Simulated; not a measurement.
## TiS2: equation of state with PBEsol

The system is TiS2.

```
CELL_PARAMETERS angstrom
3.41200 0.00000 0.00000
-1.70600 2.95488 0.00000
0.00000 0.00000 5.69500
ATOMIC_POSITIONS crystal
Ti 0.00000 0.00000 0.00000
S 0.66667 0.33333 0.75000
S 0.33333 0.66667 0.25000
```

| Property | Result |
| --- | --- |
| Program | unnamed code |
| Task | equation of state |
| Functional | PBEsol |
| Potentials or basis | all-electron LAPW, scalar-relativistic |
| Basis error allowed | 0.002 eV/atom |
| k mesh | 9 × 9 × 5 |
| Occupations | fermi-dirac, width 0.05 eV |
| Spin | no spin polarisation |

```json
{
 "Equilibrium volume": "18.45 Å³/atom",
 "Bulk modulus at fixed shape and positions": "104 GPa",
 "Pressure derivative of the bulk modulus": "4.0"
}
```

Energy against volume, from the lowest point:
| volume (Å³/atom) | energy (meV/atom) |
| --- | --- |
| 17.991 | 3.71 |
| 18.374 | 0.00 |
| 18.756 | 1.56 |
| 19.139 | 7.87 |
| 19.522 | 18.47 |
| 19.905 | 32.93 |
| 20.287 | 50.87 |

All runs of the series together: 85 s on 2 threads of AMD EPYC 7R43 64-Core Processor (Zen 3), on a shared host.

Caveat: the cell was scaled at fixed shape and fractional positions, which overstates the stiffness of a crystal with free parameters, most of all of layers and chains.
